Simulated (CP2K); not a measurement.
NiH:

```
Ni H
1.0
     2.60027    0.00000    0.00000
     1.30014    2.25190    0.00000
     1.30014    0.75063    2.12311
Ni H
1 1
Direct
  0.00000 0.00000 0.00000
  0.50000 0.50000 0.50000
```

The cell comes from a database or a generator and needn't be the stable form of this composition.

Base run:

- Program: CP2K 2026.2
- Functional: OLYP
- Potentials or basis: GTH_POTENTIALS Ni GTH-PBE-q18; POTENTIAL_UZH H GTH-PBE-q1; TZVP-MOLOPT-SR-GTH, TZVP-MOLOPT-PBE-GTH basis
- Density cutoff: 13606 eV
- k mesh: 12 × 12 × 12
- Occupations: fermi-dirac, width 0.05 eV
- Spin: collinear spin, ferromagnetic start
- Starting moments: [1.0, 0.0] μB

Its results: pressure 6.7 GPa.

Task: The run is repeated on the same cell with these changes: functional from OLYP to AM05. What comes out?

Result: Pressure -2.0 GPa.

AM05 binds more tightly than OLYP, so the same cell stands under less pressure.

Caveats: the potentials were made for another functional, which shifts forces and pressure; the basis of atomic orbitals isn't converged, which shifts pressures, moduli and gaps.

Wall times with 2 atoms in the input: AM05 single point, 2.8 min; OLYP single point, 3 min. They ran on one thread of Arm Neoverse V2. Launch command: `OMP_NUM_THREADS=1 cp2k.psmp -i nih_scf.inp -o nih_scf.out`. This isn't a like-for-like benchmark. The hosts were shared with other jobs.
